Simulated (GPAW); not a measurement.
# TiAs (P6_3/mmc) in GPAW: further runs

Aim: see how the results for TiAs move with the level of theory and the settings. Levels: LDA, PBE. Tasks: relaxation of cell and atoms, single point.

Program: GPAW 26.7.0. These are calculated values, not measurements. Logs are shortened: lines on timing, memory, paths and dates and some standing lists are left out, and cuts for length are marked. The log counts tension as positive stress, the text compression.

## Step 1: The structure

The structure is hexagonal, space group P6_3/mmc (No. 194). Conventional cell: a = 3.650 Å, b = 3.650 Å, c = 12.300 Å, α = 90.00°, β = 90.00°, γ = 120.00°. As (site symmetry -6m2) is surrounded by 6 Ti at 2.61 Å. As (site symmetry -3m) is surrounded by 6 Ti at 2.61 Å. Around Ti (site symmetry 3m) lie 6 As at 2.61 Å.

## Step 2: Relaxation of cell and atoms, LDA

The input, run.py:

```python
from ase.filters import FrechetCellFilter
from ase.io import read, write
from ase.optimize import LBFGS
from gpaw import GPAW, PW

atoms = read('POSCAR')

calc = GPAW(mode=PW(600),
            xc='LDA',
            kpts={'size': (5, 5, 2), 'gamma': True},
            occupations={'name': 'fermi-dirac', 'width': 0.05},
            nbands=61,
            convergence={'density': 1e-06, 'energy': 1e-06, 'eigenstates': 1e-10},
            maxiter=150,
            txt='gpaw.txt')
atoms.calc = calc
opt = LBFGS(FrechetCellFilter(atoms), trajectory='relax.traj', logfile='-')
done = opt.run(fmax=0.02, steps=100)
calc.write('gs.gpw')
write('result.traj', atoms)
print('Converged:', done)
print('Cell:', atoms.cell.cellpar().round(4))
print('Volume:', round(atoms.get_volume(), 4))
print(atoms.get_scaled_positions().round(5))
```

The input, POSCAR:

```
TiAs
1.0
    3.6500000000      0.0000000000      0.0000000000
   -1.8250000000      3.1609927238      0.0000000000
    0.0000000000      0.0000000000     12.3000000000
As Ti
4 4
Direct
    0.6666666667      0.3333333333      0.2500000000
    0.3333333333      0.6666666667      0.7500000000
    0.0000000000      0.0000000000      0.5000000000
    0.0000000000      0.0000000000      0.0000000000
    0.6666666667      0.3333333333      0.8750000000
    0.3333333333      0.6666666667      0.3750000000
    0.6666666667      0.3333333333      0.6250000000
    0.3333333333      0.6666666667      0.1250000000
```

Potentials or basis: the program's PAW data sets (release 1.2.1) made for this functional, pw.

Run with:

```bash
OMP_NUM_THREADS=1 python run.py
```

gpaw.txt:

```text
__  _  _
 | _ |_)|_||  |
 |__||  | ||/\| - 26.7.0

Input parameters:
  mode=PW(ecut=600.0),
  convergence={'density': 1e-06, 'energy': 1e-06, 'eigenstates': 1e-10},
  kpts=MonkhorstPack(size=(5, 5, 2), gamma=True),
  maxiter=150,
  nbands=61,
  occupations=Occupations(name='fermi-dirac', width=0.05),
  xc=XC(name='LDA')

Diagonalizing LCAO Hamiltonian
Converting LCAO to pw mode

            Ti

        As

            Ti

       Asi

            As
        Ti

       As

Atoms  # Å, Bohr magnetons
|   | symbol |         x |        y |         z |    initial magnetic moments |
|---|--------|-----------|----------|-----------|-----------------------------|
| 0 |     As |  1.825000 | 1.053664 |  3.075000 | ( 0.0000,  0.0000,  0.0000) |
| 1 |     As | -0.000000 | 2.107328 |  9.225000 | ( 0.0000,  0.0000,  0.0000) |
| 2 |     As |  0.000000 | 0.000000 |  6.150000 | ( 0.0000,  0.0000,  0.0000) |
| 3 |     As |  0.000000 | 0.000000 |  0.000000 | ( 0.0000,  0.0000,  0.0000) |
| 4 |     Ti |  1.825000 | 1.053664 | 10.762500 | ( 0.0000,  0.0000,  0.0000) |
| 5 |     Ti | -0.000000 | 2.107328 |  4.612500 | ( 0.0000,  0.0000,  0.0000) |
| 6 |     Ti |  1.825000 | 1.053664 |  7.687500 | ( 0.0000,  0.0000,  0.0000) |
| 7 |     Ti | -0.000000 | 2.107328 |  1.537500 | ( 0.0000,  0.0000,  0.0000) |

Unit cell  # Å
| periodic |         x |        y |         z |   lengths |     angles |
|----------|-----------|----------|-----------|-----------|------------|
|      yes |  3.650000 | 0.000000 |  0.000000 |  3.650000 |  90.000000 |
|      yes | -1.825000 | 3.160993 |  0.000000 |  3.650000 |  90.000000 |
|      yes |  0.000000 | 0.000000 | 12.300000 | 12.300000 | 120.000000 |

Number of symmetries: 12
Symmetry operations  # r_c * U_cc + t_c -> r_c
|    | kind |            matrix            |
|----|------|------------------------------|
|  0 |  σ   |  1, 1, 0,  0,-1, 0,  0, 0, 1 |
|  1 |  S6  |  1, 1, 0, -1, 0, 0,  0, 0,-1 |
|  2 |  E   |  1, 0, 0,  0, 1, 0,  0, 0, 1 |
|  3 |  C2  |  1, 0, 0, -1,-1, 0,  0, 0,-1 |
|  4 |  C2  |  0, 1, 0,  1, 0, 0,  0, 0,-1 |
|  5 |  C3  |  0, 1, 0, -1,-1, 0,  0, 0, 1 |
|  6 |  S6  |  0,-1, 0,  1, 1, 0,  0, 0,-1 |
|  7 |  σ   |  0,-1, 0, -1, 0, 0,  0, 0, 1 |
|  8 |  σ   | -1, 0, 0,  1, 1, 0,  0, 0, 1 |
|  9 |  i   | -1, 0, 0,  0,-1, 0,  0, 0,-1 |
| 10 |  C3  | -1,-1, 0,  1, 0, 0,  0, 0, 1 |
| 11 |  C2  | -1,-1, 0,  0, 1, 0,  0, 0,-1 |
[... 186 lines left out ...]
|         40 |         9.249 |     0.000 |
|         41 |         9.249 |     0.000 |
|        ... |               |           |
|         60 |        17.802 |     0.000 |

No gap
No difference between direct/indirect transitions

Stress tensor  # eV/Ang^3
|        x |         y |         z |
|----------|-----------|-----------|
| 0.054419 |  0.000000 |  0.000000 |
| 0.000000 |  0.054419 | -0.000000 |
| 0.000000 | -0.000000 |  0.059606 |

Forces  # eV/Ang
|        x |        y |        z |
|----------|----------|----------|
|  0.00000 |  0.00000 | -0.00000 |  # As   0
|  0.00000 |  0.00000 |  0.00000 |  # As   1
| -0.00000 | -0.00000 |  0.00000 |  # As   2
|  0.00000 |  0.00000 |  0.00000 |  # As   3
|  0.00000 | -0.00000 |  0.83079 |  # Ti   4
| -0.00000 |  0.00000 |  0.83079 |  # Ti   5
| -0.00000 |  0.00000 | -0.83079 |  # Ti   6
|  0.00000 |  0.00000 | -0.83079 |  # Ti   7

Interpolating wave functions to new cell

            Ti

        As

            Ti

       Asi

            As
        Ti

       As

Atoms  # Å, Bohr magnetons
|   | symbol |         x |        y |         z |    initial magnetic moments |
|---|--------|-----------|----------|-----------|-----------------------------|
| 0 |     As |  1.821857 | 1.051849 |  3.069199 | ( 0.0000,  0.0000,  0.0000) |
| 1 |     As | -0.000000 | 2.103699 |  9.207598 | ( 0.0000,  0.0000,  0.0000) |
| 2 |     As | -0.000000 | 0.000000 |  6.138399 | ( 0.0000,  0.0000,  0.0000) |
| 3 |     As | -0.000000 | 0.000000 |  0.000000 | ( 0.0000,  0.0000,  0.0000) |
| 4 |     Ti |  1.821857 | 1.051849 | 10.754044 | ( 0.0000,  0.0000,  0.0000) |
| 5 |     Ti | -0.000000 | 2.103699 |  4.615645 | ( 0.0000,  0.0000,  0.0000) |
| 6 |     Ti |  1.821857 | 1.051849 |  7.661153 | ( 0.0000,  0.0000,  0.0000) |
| 7 |     Ti | -0.000000 | 2.103699 |  1.522754 | ( 0.0000,  0.0000,  0.0000) |

Unit cell  # Å
| periodic |         x |         y |         z |   lengths |     angles |
|----------|-----------|-----------|-----------|-----------|------------|
|      yes |  3.643713 | -0.000000 |  0.000000 |  3.643713 |  90.000000 |
|      yes | -1.821857 |  3.155548 |  0.000000 |  3.643713 |  90.000000 |
|      yes | -0.000000 |  0.000000 | 12.276798 | 12.276798 | 120.000000 |
[... 408 lines left out ...]
SCF iterations
|iter     | |      energy | eigst |  dens |
|---------|-|-------------|-------|-------|
|iter:   1| | -117.388832 | +1.69 |       |
|iter:   2| |  -95.961807 | -0.24 | -0.52 |
|iter:   3| |  -73.109725 | +0.70 | -0.62 |
|iter:   4| |  -63.054046 | -0.45 | -0.85 |
|iter:   5| |  -74.114230 | -0.47 | -1.08 |
|iter:   6| |  -60.053050 | -1.03 | -0.70 |
|iter:   7| |  -59.486705 | -1.75 | -1.42 |
|iter:   8| |  -59.436731 | -2.37 | -1.81 |
|iter:   9| |  -59.422767 | -3.25 | -2.08 |
|iter:  10| |  -59.420114 | -3.82 | -2.50 |
|iter:  11| |  -59.420039 | -4.76 | -3.13 |
|iter:  12| |  -59.419995 | -5.52 | -3.47 |
|iter:  13| |  -59.419994c| -6.38 | -3.94 |
|iter:  14| |  -59.419993c| -7.94 | -4.56 |
|iter:  15| |  -59.419992c| -8.89 | -5.17 |
|iter:  16| |  -59.419992c|-10.19c| -5.82 |
|iter:  17| |  -59.419992c|-11.15c| -6.31c|

Converged in 17 steps
Energy contributions relative to reference atoms: (reference = -338375.427533)

Energy contributions:
  Kinetic:         102.853765
  Coulomb:         -93.458535
  Zero:             -0.222474
  External:          0.000000
  Xc:              -68.582711
  Entropy:          -0.020072
  Spinorbit:         0.000000
  ----------------------------
  Free energy:     -59.430028
  Extrapolated:    -59.419992
[... 493 lines left out ...]
SCF iterations
|iter     | |      energy | eigst |  dens |
|---------|-|-------------|-------|-------|
|iter:   1| |  -59.695306 | -0.69 |       |
|iter:   2| |  -59.637133 | -3.03 | -1.81 |
|iter:   3| |  -59.525516 | -2.19 | -1.90 |
|iter:   4| |  -59.527478 | -3.63 | -2.52 |
|iter:   5| |  -59.534081 | -4.03 | -2.48 |
|iter:   6| |  -59.522890 | -4.24 | -2.30 |
|iter:   7| |  -59.522737 | -5.19 | -3.14 |
|iter:   8| |  -59.522733 | -6.15 | -3.53 |
|iter:   9| |  -59.522733c| -7.03 | -4.12 |
|iter:  10| |  -59.522733c| -8.17 | -4.75 |
|iter:  11| |  -59.522733c| -9.28 | -5.53 |
|iter:  12| |  -59.522733c|-10.06c| -5.89 |
|iter:  13| |  -59.522733c|-10.56c| -6.25c|

Converged in 13 steps
Energy contributions relative to reference atoms: (reference = -338375.427533)

Energy contributions:
  Kinetic:          92.951745
  Coulomb:         -85.646788
  Zero:             -0.203993
  External:          0.000000
  Xc:              -66.608656
  Entropy:          -0.030084
  Spinorbit:         0.000000
  ----------------------------
  Free energy:     -59.537775
  Extrapolated:    -59.522733
[... 31 lines left out ...]
Stress tensor  # eV/Ang^3
|        x |        y |        z |
|----------|----------|----------|
| 0.014795 | 0.000000 | 0.000000 |
| 0.000000 | 0.014795 | 0.000000 |
| 0.000000 | 0.000000 | 0.025607 |

Forces  # eV/Ang
|        x |       y |        z |
|----------|---------|----------|
| -0.00000 | 0.00000 | -0.00000 |  # As   0
|  0.00000 | 0.00000 |  0.00000 |  # As   1
|  0.00000 | 0.00000 |  0.00000 |  # As   2
|  0.00000 | 0.00000 |  0.00000 |  # As   3
| -0.00000 | 0.00000 | -0.22249 |  # Ti   4
|  0.00000 | 0.00000 | -0.22248 |  # Ti   5
| -0.00000 | 0.00000 |  0.22248 |  # Ti   6
|  0.00000 | 0.00000 |  0.22249 |  # Ti   7

Interpolating wave functions to new cell
[... 179 lines left out ...]
SCF iterations
|iter     | |      energy | eigst |  dens |
|---------|-|-------------|-------|-------|
|iter:   1| |  -59.583732 | -1.28 |       |
|iter:   2| |  -59.570489 | -3.25 | -2.05 |
|iter:   3| |  -59.538422 | -2.69 | -2.12 |
|iter:   4| |  -59.537199 | -3.87 | -2.67 |
|iter:   5| |  -59.546291 | -4.32 | -3.01 |
|iter:   6| |  -59.536718 | -4.50 | -2.33 |
|iter:   7| |  -59.536671 | -5.89 | -3.35 |
|iter:   8| |  -59.536664c| -5.92 | -3.64 |
|iter:   9| |  -59.536664c| -7.30 | -4.58 |
|iter:  10| |  -59.536664c| -8.31 | -5.02 |
|iter:  11| |  -59.536664c| -9.37 | -5.55 |
|iter:  12| |  -59.536664c|-10.07c| -5.79 |
|iter:  13| |  -59.536664c|-10.52c| -6.41c|

Converged in 13 steps
Energy contributions relative to reference atoms: (reference = -338375.427533)

Energy contributions:
  Kinetic:          98.234777
  Coulomb:         -89.846118
  Zero:             -0.210794
  External:          0.000000
  Xc:              -67.700111
  Entropy:          -0.028835
  Spinorbit:         0.000000
  ----------------------------
  Free energy:     -59.551082
  Extrapolated:    -59.536664
[... 23 lines left out ...]
|         40 |        10.345 |     0.000 |
|         41 |        10.345 |     0.000 |
|        ... |               |           |
|         60 |        18.990 |     0.000 |

No gap
No difference between direct/indirect transitions

Stress tensor  # eV/Ang^3
|        x |         y |         z |
|----------|-----------|-----------|
| 0.006419 |  0.000000 |  0.000000 |
| 0.000000 |  0.006419 | -0.000000 |
| 0.000000 | -0.000000 |  0.016309 |

Forces  # eV/Ang
|       x |        y |        z |
|---------|----------|----------|
| 0.00000 | -0.00000 |  0.00000 |  # As   0
| 0.00000 |  0.00000 | -0.00000 |  # As   1
| 0.00000 |  0.00000 |  0.00000 |  # As   2
| 0.00000 |  0.00000 |  0.00000 |  # As   3
| 0.00000 |  0.00000 | -0.28571 |  # Ti   4
| 0.00000 | -0.00000 | -0.28571 |  # Ti   5
| 0.00000 | -0.00000 |  0.28571 |  # Ti   6
| 0.00000 |  0.00000 |  0.28571 |  # Ti   7

Interpolating wave functions to new cell
[... 494 lines left out ...]
|         40 |        10.502 |     0.000 |
|         41 |        10.519 |     0.000 |
|        ... |               |           |
|         60 |        19.325 |     0.000 |

No gap
No difference between direct/indirect transitions

Stress tensor  # eV/Ang^3
|         x |         y |         z |
|-----------|-----------|-----------|
| -0.003627 | -0.000000 |  0.000000 |
| -0.000000 | -0.003627 | -0.000000 |
|  0.000000 | -0.000000 |  0.002024 |

Forces  # eV/Ang
|        x |        y |        z |
|----------|----------|----------|
| -0.00000 | -0.00000 |  0.00000 |  # As   0
|  0.00000 |  0.00000 | -0.00000 |  # As   1
|  0.00000 |  0.00000 |  0.00000 |  # As   2
|  0.00000 |  0.00000 |  0.00000 |  # As   3
| -0.00000 |  0.00000 | -0.05540 |  # Ti   4
|  0.00000 |  0.00000 | -0.05541 |  # Ti   5
| -0.00000 | -0.00000 |  0.05541 |  # Ti   6
|  0.00000 |  0.00000 |  0.05540 |  # Ti   7
[... 699 lines left out ...]
SCF iterations
|iter     | |      energy | eigst |  dens |
|---------|-|-------------|-------|-------|
|iter:   1| |  -59.550742 | -2.93 |       |
|iter:   2| |  -59.550525 | -5.13 | -2.98 |
|iter:   3| |  -59.550133 | -4.50 | -3.07 |
|iter:   4| |  -59.550361 | -5.76 | -3.63 |
|iter:   5| |  -59.550130 | -5.95 | -3.13 |
|iter:   6| |  -59.550121 | -6.49 | -3.72 |
|iter:   7| |  -59.550120c| -7.67 | -4.43 |
|iter:   8| |  -59.550121c| -8.23 | -4.67 |
|iter:   9| |  -59.550121c| -8.93 | -5.17 |
|iter:  10| |  -59.550121c|-10.11c| -5.80 |
|iter:  11| |  -59.550121c|-10.76c| -6.51c|

Converged in 11 steps
Energy contributions relative to reference atoms: (reference = -338375.427533)

Energy contributions:
  Kinetic:         103.784811
  Coulomb:         -94.269791
  Zero:             -0.217207
  External:          0.000000
  Xc:              -68.830929
  Entropy:          -0.034010
  Spinorbit:         0.000000
  ----------------------------
  Free energy:     -59.567126
  Extrapolated:    -59.550121
[... 541 lines left out ...]
|         40 |        10.437 |     0.000 |
|         41 |        10.437 |     0.000 |
|        ... |               |           |
|         60 |        19.250 |     0.000 |

No gap
No difference between direct/indirect transitions

Stress tensor  # eV/Ang^3
|        x |         y |         z |
|----------|-----------|-----------|
| 0.000792 |  0.000000 |  0.000000 |
| 0.000000 |  0.000792 | -0.000000 |
| 0.000000 | -0.000000 |  0.002793 |

Forces  # eV/Ang
|        x |        y |        z |
|----------|----------|----------|
|  0.00000 |  0.00000 | -0.00000 |  # As   0
| -0.00000 | -0.00000 |  0.00000 |  # As   1
|  0.00000 |  0.00000 |  0.00000 |  # As   2
|  0.00000 | -0.00000 |  0.00000 |  # As   3
|  0.00000 | -0.00000 |  0.03200 |  # Ti   4
| -0.00000 |  0.00000 |  0.03205 |  # Ti   5
|  0.00000 | -0.00000 | -0.03205 |  # Ti   6
| -0.00000 |  0.00000 | -0.03200 |  # Ti   7
[... 492 lines left out ...]
|         40 |        10.445 |     0.000 |
|         41 |        10.445 |     0.000 |
|        ... |               |           |
|         60 |        19.264 |     0.000 |

No gap
No difference between direct/indirect transitions

Stress tensor  # eV/Ang^3
|         x |        y |        z |
|-----------|----------|----------|
|  0.000387 | 0.000000 | 0.000000 |
| -0.000000 | 0.000387 | 0.000000 |
|  0.000000 | 0.000000 | 0.000214 |

Forces  # eV/Ang
|        x |        y |        z |
|----------|----------|----------|
| -0.00000 | -0.00000 |  0.00001 |  # As   0
|  0.00000 |  0.00000 | -0.00001 |  # As   1
|  0.00000 | -0.00000 |  0.00000 |  # As   2
|  0.00000 | -0.00000 |  0.00000 |  # As   3
| -0.00000 | -0.00000 |  0.00512 |  # Ti   4
|  0.00000 |  0.00000 |  0.00517 |  # Ti   5
| -0.00000 | -0.00000 | -0.00517 |  # Ti   6
|  0.00000 |  0.00000 | -0.00512 |  # Ti   7

# Writing to gs.gpw (mode='')
```

Wall time 13 min (1 thread of AMD EPYC 7B13 (Zen 3), shared host); peak memory 0.42 GiB.

Results:

```yaml
Free_energy: -59.5688 eV
Relaxed_volume: 16.36 Å³/atom
Relaxed_cell: a = 3.570 Å, b = 3.570 Å, c = 11.860 Å, α = 90.00°, β = 90.00°, γ = 120.00°
Space_group_after_relaxing_to_0.05_Å: P6_3/mmc (No. 194)
Energy_gained_by_relaxing: 68.9 meV/atom
Ionic_steps: 15
Pressure_after_relaxing: -0.1 GPa
Largest_force_after_relaxing: 0.005 eV/Å
Band_gap_on_the_k_mesh: none (metal or under the smearing width)
```

Forces in eV/Å, atoms in the order of the input:
```
As   0.000  0.000  0.000
As   0.000  0.000  0.000
As   0.000  0.000  0.000
As   0.000  0.000  0.000
Ti   0.000  0.000  0.005
Ti   0.000  0.000  0.005
Ti   0.000  0.000 -0.005
Ti   0.000  0.000 -0.005
```

Step by step:
```tsv
step	energy change (eV)	largest force (eV/Å)	pressure (GPa)	volume (Å³)
1	0.0000	0.8308	-9.00	141.91
2	-0.0795	0.7892	-8.62	141.16
3	-0.4199	1.0297	-0.31	131.59
4	-0.5092	0.0973	-3.86	134.67
5	-0.5226	0.2225	-2.95	133.73
6	-0.5366	0.2857	-1.56	132.34
7	-0.5460	0.2063	-0.24	131.05
8	-0.5490	0.0554	0.28	130.54
9	-0.5495	0.0005	0.15	130.66
10	-0.5498	0.0103	0.06	130.74
11	-0.5500	0.0195	-0.03	130.83
12	-0.5508	0.0299	-0.16	130.96
13	-0.5514	0.0320	-0.23	131.05
14	-0.5517	0.0195	-0.17	131.01
15	-0.5516	0.0052	-0.05	130.91
```

Final structure:
```cif
data_structure
_symmetry_space_group_name_H-M 'P 1'
_symmetry_Int_Tables_number 1
_cell_length_a 3.5700
_cell_length_b 3.5700
_cell_length_c 11.8600
_cell_angle_alpha 90.000
_cell_angle_beta 90.000
_cell_angle_gamma 120.000
_cell_volume 130.91
loop_
_atom_site_label
_atom_site_type_symbol
_atom_site_fract_x
_atom_site_fract_y
_atom_site_fract_z
_atom_site_occupancy
As1 As 0.66667 0.33333 0.25000 1
As2 As 0.33333 0.66667 0.75000 1
As3 As 0.00000 0.00000 0.50000 1
As4 As 0.00000 0.00000 0.00000 1
Ti1 Ti 0.66667 0.33333 0.88317 1
Ti2 Ti 0.33333 0.66667 0.38317 1
Ti3 Ti 0.66667 0.33333 0.61683 1
Ti4 Ti 0.33333 0.66667 0.11683 1
```

Levels at points of the mesh, in eV from the Fermi level:
| k point | band 31 | band 32 | band 33 | band 34 | band 35 | band 36 | band 37 | band 38 |
| --- | --- | --- | --- | --- | --- | --- | --- | --- |
| (0.00, 0.00, 0.00) | -0.24 | -0.24 | -0.13 | -0.13 | 0.50 | 0.50 | 0.60 | 0.60 |
| (0.00, 0.00, 0.50) | -0.89 | -0.89 | -0.07 | -0.07 | -0.07 | -0.07 | 0.83 | 0.83 |

Caveat: the k mesh is coarse (spacing up to 0.40 Å⁻¹), so the values aren't converged; the real-space grid changes only in steps as the cell moves.

## Step 3: Single point, PBE

The input, run.py:

```python
from ase.dft.bandgap import bandgap
from ase.io import write
from ase.spacegroup import crystal
from ase.units import GPa
from gpaw import GPAW, PW

# As 2d
# As 2a
# Ti 4f
atoms = crystal(['As', 'As', 'Ti'],
                basis=[[0.6666666667, 0.3333333333, 0.25],
                       [0.0, 0.0, 0.5],
                       [0.6666666667, 0.3333333333, 0.875]],
                spacegroup=194, setting=1,  # P6_3/mmc
                cellpar=[3.65, 3.65, 12.3, 90.0, 90.0, 120.0],
                primitive_cell=True)

calc = GPAW(mode=PW(600),
            xc='PBE',
            kpts={'size': (6, 6, 2), 'gamma': True},
            occupations={'name': 'fermi-dirac', 'width': 0.05},
            nbands=61,
            convergence={'density': 1e-05, 'energy': 1e-05},
            maxiter=60,
            txt='gpaw.txt')
atoms.calc = calc
energy = atoms.get_potential_energy()
forces = atoms.get_forces()
stress = atoms.get_stress()
calc.write('gs.gpw')
write('result.traj', atoms)
print(f'Energy: {energy:.6f} eV')
print('Forces (eV/A):')
print(forces.round(4))
print('Stress (GPa):', (stress / GPa).round(3))
print('Fermi level:', round(calc.get_fermi_level(), 4), 'eV')
print(f'Gap: {bandgap(calc)[0]:.4f} eV, direct: {bandgap(calc, direct=True)[0]:.4f} eV')
```

Potentials or basis: GPAW PAW data sets (gpaw-data 1.2.1), pw.

Run with:

```bash
OMP_NUM_THREADS=1 python run.py
```

Wall time 78 s (1 thread of AMD EPYC 7B13 (Zen 3), shared host); peak memory 0.28 GiB.

The run converged. Its results:

* Free energy: -52.5572 eV
* Pressure: -1.4 GPa
* Largest force: 0.888 eV/Å
* Band gap on the k mesh: none (metal or under the smearing width)

Forces on the atoms (eV/Å):
```
As   0.000  0.000  0.000
As   0.000  0.000  0.000
As   0.000  0.000  0.000
As   0.000  0.000  0.000
Ti   0.000  0.000  0.888
Ti   0.000  0.000  0.888
Ti   0.000  0.000 -0.888
Ti   0.000  0.000 -0.888
```

Stress tensor (GPa, compression positive):
```
-1.26  0.00  0.00
 0.00 -1.26  0.00
 0.00  0.00 -1.77
```

Levels at points of the mesh, in eV from the Fermi level:
```csv
k point,band 32,band 33,band 34,band 35,band 36,band 37
"(0.00, 0.00, 0.00)",-0.19,-0.15,-0.15,0.32,0.32,0.50
"(0.00, 0.00, 0.50)",-0.98,-0.05,-0.05,-0.05,-0.05,0.44
"(0.50, 0.50, 0.00)",-1.56,-1.38,-0.51,-0.12,0.79,0.97
"(0.50, 0.50, 0.50)",-1.74,-1.16,-1.16,0.53,0.53,1.13
```
